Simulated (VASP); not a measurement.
# AlGaN2 (P-4m2) in VASP: density of states with PBE

Aim: the density of states of AlGaN2 with PBE.

All numbers are computed with VASP 6.6.1; they aren't measurements. Logs are shortened: lines on timing, memory, paths and dates and some standing lists are left out, and cuts for length are marked.

## Step 1: The structure

Symmetry: P-4m2, No. 115, tetragonal system. The conventional cell has a = 3.168 Å, b = 3.168 Å, c = 4.463 Å, α = 90.00°, β = 90.00°, γ = 90.00°. Al (site symmetry -4m2) is surrounded by 4 N at 1.91 Å. Around Ga (site symmetry -4m2) lie 4 N at 1.97 Å. N (site symmetry 2mm) is surrounded by 2 Al at 1.91 Å and 2 Ga at 1.97 Å.

The cell comes from a database or a generator and needn't be the stable form of this composition.

## Step 2: Density of states, PBE

The input, POSCAR:

```
AlGaN2
1.0
    3.1682734779      0.0000000000      0.0000000000
    0.0000000000      3.1682734779      0.0000000000
    0.0000000000      0.0000000000      4.4631407532
Al Ga N
1 1 2
Direct
    0.5000000000      0.5000000000      0.5000000000
    0.0000000000      0.0000000000      0.0000000000
    0.5000000000      0.0000000000      0.7382749166
    0.0000000000      0.5000000000      0.2617250834
```

The input, INCAR.step1:

```
SYSTEM = AlGaN2
ALGO     = Normal         ! electronic algorithm
EDIFF    = 1E-6           ! SCF threshold, eV
ENCUT    = 520            ! plane-wave cutoff, eV
GGA      = PE             ! functional
ISIF     = 2              ! what is computed and relaxed
ISMEAR   = 0              ! smearing method
LASPH    = .TRUE.         ! aspherical terms in the spheres
LCHARG   = .TRUE.         ! write CHGCAR
LREAL    = .FALSE.        ! projectors in reciprocal space
LWAVE    = .FALSE.        ! write WAVECAR
NBANDS   = 21             ! bands
NELM     = 60             ! most SCF steps
PREC     = Accurate       ! precision mode
SIGMA    = 0.02           ! smearing width, eV
```

The input, KPOINTS.step1:

```
k-points
0
G
  8 8 6
  0 0 0
```

The input, INCAR.step2:

```
SYSTEM = AlGaN2
ALGO     = Normal         ! electronic algorithm
EDIFF    = 1E-6           ! SCF threshold, eV
ENCUT    = 520            ! plane-wave cutoff, eV
GGA      = PE             ! functional
ICHARG   = 11             ! starting density
ISIF     = 2              ! what is computed and relaxed
ISMEAR   = -5             ! smearing method
LASPH    = .TRUE.         ! aspherical terms in the spheres
LCHARG   = .FALSE.        ! write CHGCAR
LORBIT   = 11             ! projections on sites
LREAL    = .FALSE.        ! projectors in reciprocal space
LWAVE    = .FALSE.        ! write WAVECAR
NEDOS    = 1001           ! points of the DOS
NELM     = 60             ! most SCF steps
PREC     = Accurate       ! precision mode
SIGMA    = 0.02           ! smearing width, eV
```

The input, KPOINTS.step2:

```
k-points
0
G
  12 12 9
  0 0 0
```

Potentials or basis: VASP PAW PBE potentials, release 64 (Al, Ga_d, N).

On the command line:

```bash
$ cat potpaw_PBE.64/Al/POTCAR potpaw_PBE.64/Ga_d/POTCAR potpaw_PBE.64/N/POTCAR > POTCAR
$ cp INCAR.step1 INCAR
$ cp KPOINTS.step1 KPOINTS
$ mpirun -np 1 vasp_std > vasp.out
$ cp INCAR.step2 INCAR
$ cp KPOINTS.step2 KPOINTS
$ mpirun -np 1 vasp_std > vasp.out
```

OUTCAR:

```text
SYSTEM = AlGaN2
   EDIFF = 1E-6
   ENCUT = 520
   GGA = PE
   ICHARG = 11
   ISIF = 2
   ISMEAR = -5
   LASPH = .TRUE.
   LORBIT = 11
   LREAL = .FALSE.
   NELM = 60
   PREC = Accurate

 ion  position               nearest neighbor table
   1  0.500  0.500  0.500-   3 1.91   4 1.91   3 1.91   4 1.91
   2  0.000  0.000  0.000-   3 1.97   4 1.97   4 1.97   3 1.97
   3  0.500  0.000  0.738-   1 1.91   1 1.91   2 1.97   2 1.97
   4  0.000  0.500  0.262-   1 1.91   1 1.91   2 1.97   2 1.97

  LATTYP: Found a simple tetragonal cell.
 ALAT       =     3.1682734779
 C/A-ratio  =     1.4086980762

  Lattice vectors:

 A1 = (   3.1682734779,   0.0000000000,   0.0000000000)
 A2 = (   0.0000000000,   3.1682734779,   0.0000000000)
 A3 = (   0.0000000000,   0.0000000000,   4.4631407532)

Analysis of symmetry for initial positions (statically):
=====================================================================
 Subroutine PRICEL returns:
 Original cell was already a primitive cell.

 Routine SETGRP: Setting up the symmetry group for a
 simple tetragonal supercell.

 Subroutine GETGRP returns: Found  8 space group operations
 (whereof  8 operations were pure point group operations)
 out of a pool of 16 trial point group operations.

The static configuration has the point symmetry D_2d.

Analysis of symmetry for dynamics (positions and initial velocities):
=====================================================================
 Subroutine PRICEL returns:
 Original cell was already a primitive cell.

 Routine SETGRP: Setting up the symmetry group for a
 simple tetragonal supercell.

 Subroutine GETGRP returns: Found  8 space group operations
 (whereof  8 operations were pure point group operations)
 out of a pool of 16 trial point group operations.

The dynamic configuration has the point symmetry D_2d.

 Subroutine INISYM returns: Found  8 space group operations
 (whereof  8 operations are pure point group operations),
 and found     1 'primitive' translations

----------------------------------------------------------------------------------------

                                     Primitive cell

  volume of cell :      44.8008

  direct lattice vectors                    reciprocal lattice vectors
     3.168273478  0.000000000  0.000000000     0.315629319  0.000000000  0.000000000
     0.000000000  3.168273478  0.000000000     0.000000000  0.315629319  0.000000000
[... 101 lines left out ...]
   PSTRESS=    0.0 pullay stress
   NELECT =      26.0000    total number of electrons
   NUPDOWN=      -1.0000    fix difference up-down
   EMIN   =  10.00;   EMAX   =-10.00  energy-range for DOS
   EFERMI =   0.00;   METHOD = LEGACY
   ISMEAR =    -5;   SIGMA  =   0.02  broadening in eV -4-tet -1-fermi 0-gaus
   EFERMI_NEDOS =   21; number of points for ismear=-14 and -15
   IALGO  =     38    algorithm
   IMIX   =      4    mixing-type and parameters
     AMIX     =   0.40;   BMIX     =  1.00
     AMIX_MAG =   1.60;   BMIX_MAG =  1.00
  volume/ion in A,a.u.               =      11.20        75.58
  Fermi-wavevector in a.u.,A,eV,Ry     =   1.365539  2.580494 25.370724  1.864696
  Thomas-Fermi vector in A             =   2.491758
   LORBIT       =     11    0 simple, 1 ext, 2 COOP (PROOUT), +10 PAW based schemes
   GGA     = PE    functional components
   LHFCALC =     F    Hartree Fock is set to
   AEXX    =    0.0000 exact exchange contribution
   IVDW    =     0    specifies the selected vdW correction
   LEPSILON=     F    determine dielectric tensor
   LRPA    =     F    only Hartree local field effects (RPA)
 non-spin polarized calculation
 Fermi weights with tetrahedron method with Bloechl corrections
  energy-cutoff  :      520.00
  volume of cell :       44.80
 maximum number of plane-waves:      1229
 NGX is ok and might be reduce to    24

 number of electron      25.9999978 magnetization

 Free energy of the ion-electron system (eV)
  ---------------------------------------------------
  ext. energy  EPLUGINS =         0.00000000
  ---------------------------------------------------
  free energy    TOTEN  =       -26.99076410 eV

  energy without entropy =      -26.99076410  energy(sigma->0) =      -26.99076410

 E-fermi :   5.4045     XC(G=0): -11.2033

 val. band max:        5.3821948362   @ k =   0.0000   0.0000   0.0000
 cond. band min:       8.0340832725   @ k =   0.0000   0.0000   0.0000
 fundamental gap:      2.6518884363
 Fermi energy:         5.4044965010

 k-point     1 :       0.0000    0.0000    0.0000
  band No.  band energies     occupation
      1      -9.9320      2.00000
      2      -8.6058      2.00000
      3      -7.6019      2.00000
      4      -7.6019      2.00000
      5      -7.5535      2.00000
      6      -7.4173      2.00000
[... 457 lines left out ...]
      4      -7.5193      2.00000
      5      -7.4679      2.00000
      6      -6.6640      2.00000
[... 9 lines left out ...]
     16      12.2590      0.00000
     17      14.7515      0.00000

 [... further k-points ...]

------------------------ aborting loop because EDIFF is reached ----------------------------------------

  FORCE on cell =-STRESS in cart. coord.  units (eV):
  Direction    XX          YY          ZZ          XY          YZ          ZX
  --------------------------------------------------------------------------------------
  -------------------------------------------------------------------------------------
  Total       -0.1335361     -0.1335361     -0.1265133      0.0000000      0.0000000      0.0000000
  in kB       -4.7755494     -4.7755494     -4.5243972      0.0000000      0.0000000      0.0000000
  external PRESSURE =      -4.6918320 kB  Pullay stress =       0.0000000 kB

 VOLUME and BASIS-vectors are now :
 -----------------------------------------------------------------------------
  energy-cutoff  :      520.00
  volume of cell :       44.80
      direct lattice vectors                 reciprocal lattice vectors
     3.168273478  0.000000000  0.000000000     0.315629319  0.000000000  0.000000000
     0.000000000  3.168273478  0.000000000     0.000000000  0.315629319  0.000000000
     0.000000000  0.000000000  4.463140753     0.000000000  0.000000000  0.224057464

 POSITION                                       TOTAL-FORCE (eV/Angst)
 -----------------------------------------------------------------------------------
      1.58414      1.58414      2.23157        -0.000000      0.000000      0.000000
      0.00000      0.00000      0.00000        -0.000000      0.000000      0.000000
      1.58414      0.00000      3.29502        -0.000000     -0.000000     -0.018726
      0.00000      1.58414      1.16812         0.000000     -0.000000      0.018726
 -----------------------------------------------------------------------------------
    total drift:                                0.000000      0.000000      0.000000

  FREE ENERGIE OF THE ION-ELECTRON SYSTEM (eV)
  ---------------------------------------------------
  free  energy   TOTEN  =       -26.9907640953 eV

  energy  without entropy=      -26.9907640953  energy(sigma->0) =      -26.99076410

 total charge

# of ion       s       p       d       tot
------------------------------------------
    1        0.369   0.429   0.000   0.797
    2        0.783   0.879  10.165  11.826
    3        1.224   2.559   0.000   3.782
    4        1.224   2.559   0.000   3.782
--------------------------------------------------
tot          3.598   6.424  10.165  20.187
```

Wall time 58 s (1 thread of AMD EPYC 9R45 (Zen 5), shared host); peak memory 0.2 GiB.

What came out:

- Valence electrons inside the program's atomic spheres: Al 0.80; Ga 11.83; N 3.78

Levels at points of the mesh, in eV from the valence-band top:
```tsv
k point	band 10	band 11	band 12	band 13	band 14	band 15	band 16	band 17
(0.00, 0.00, 0.00)	-2.26	-0.22	0.00	0.00	2.65	3.57	7.49	11.06
(0.50, 0.00, 0.00)	-2.85	-2.81	-0.98	-0.65	6.86	7.06	7.96	8.19
(0.50, 0.50, 0.00)	-2.21	-2.19	-2.19	-2.19	3.32	3.32	6.18	8.67
```

States per cell in windows of 1 eV (zero at the valence-band top; states under -8 eV left out):
```tsv
from (eV)	total	N3_p	N4_p	Ga2_s	Ga2_p	Ga2_d	Al1_p
-8.0	0.00	0.00	0.00	0.00	0.00	0.00	0.00
-7.0	0.17	0.02	0.02	0.04	0.01	0.00	0.01
-6.0	1.89	0.26	0.26	0.40	0.06	0.02	0.03
-5.0	1.24	0.19	0.19	0.07	0.05	0.03	0.02
-4.0	1.27	0.23	0.23	0.04	0.10	0.03	0.04
-3.0	2.44	0.52	0.52	0.04	0.19	0.05	0.10
-2.0	3.02	0.75	0.75	0.02	0.21	0.08	0.12
-1.0	1.98	0.55	0.55	0.00	0.14	0.09	0.04
0.0	0.00	0.00	0.00	0.00	0.00	0.00	0.00
1.0	0.00	0.00	0.00	0.00	0.00	0.00	0.00
2.0	0.00	0.00	0.00	0.00	0.00	0.00	0.00
3.0	0.13	0.01	0.01	0.01	0.01	0.00	0.00
4.0	0.62	0.04	0.04	0.03	0.05	0.03	0.02
5.0	1.80	0.16	0.16	0.18	0.11	0.06	0.06
6.0	1.42	0.12	0.12	0.09	0.09	0.07	0.04
7.0	1.29	0.14	0.14	0.28	0.07	0.04	0.03
```
